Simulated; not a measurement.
SiH8N2F6 — H-2 nuclear quadrupole resonance

Cell: a computed structure from the Materials Project (it need not be an observed phase), atoms as given.

Space group P6_3mc (No. 186); a = 5.9389, c = 9.6209 Å, γ = 120.00°.

| site | Wyckoff | site symmetry | x | y | z |
| --- | --- | --- | --- | --- | --- |
| Si | 2b | 3m. | 0.6667 | 0.3333 | 0.7481 |
| H3 | 6c | .m. | 0.9054 | 0.8108 | 0.0464 |
| H4 | 6c | .m. | 0.5722 | 0.4278 | 0.4047 |
| H5 | 2a | 3m. | 0.0000 | 0.0000 | 0.6883 |
| H8 | 2b | 3m. | 0.6667 | 0.3333 | 0.2629 |
| N19 | 2a | 3m. | 0.0000 | 0.0000 | 0.5813 |
| N21 | 2b | 3m. | 0.6667 | 0.3333 | 0.3698 |
| F23 | 6c | .m. | 0.8036 | 0.6073 | 0.8527 |
| F24 | 6c | .m. | 0.5298 | 0.4702 | 0.6461 |

One atom of each set is listed.

Level of theory: DFT, r2SCAN, plane waves and PAW, scalar-relativistic, 500 eV cutoff, Γ-centred 5×5×3 k-points, Fermi–Dirac smearing 0.02 eV.

H-2: I = 1, Q = 2.858 mb (year-2017 value). Static lattice, zero field.

(1) Predict the zero-field H-2 lines of each site.

Results:

(1) For I = 1 the lines are ν± = (3/4)|C_Q|(1 ± η/3) and ν₀ = |C_Q|η/2.

| site | atoms | V_zz (10²¹ V/m²) | C_Q (MHz) | η | line frequencies (MHz) |
| --- | --- | --- | --- | --- | --- |
| H3 | 6 | 3.00 | 0.207 | 0.01 | 0.00115, 0.155, 0.156 |
| H4 | 6 | 3.02 | 0.209 | 0.01 | 0.00080, 0.156, 0.157 |
| H5 | 2 | 3.07 | 0.212 | 0.00 | 0.159 |
| H8 | 2 | 3.06 | 0.212 | 0.00 | 0.159 |

An axis of threefold or higher order runs through H5 and H8, so V_zz lies along it and η is zero. At H3 and H4 V_zz points along its bond to N (within 1°) in each case.

At this cell the principal stresses reach 5 GPa in size with r2SCAN, which can matter for small gradients. The largest force is 0.5 eV/Å, so the atoms aren't at the calculated equilibrium and relaxing them would move these values. The lattice is static: at room temperature ammonium may turn and average the couplings of its hydrogen.

Cost: the run behind this (34 atoms in its input) needed 67 s on one thread of Arm Neoverse V2. Launch command: `dft run input.yaml --threads 1 --pin off --max-ram 2560MiB --backend cpu --events-out ev --progress --plain --runs-dir out`. The host was shared with other jobs. The program was a development build.
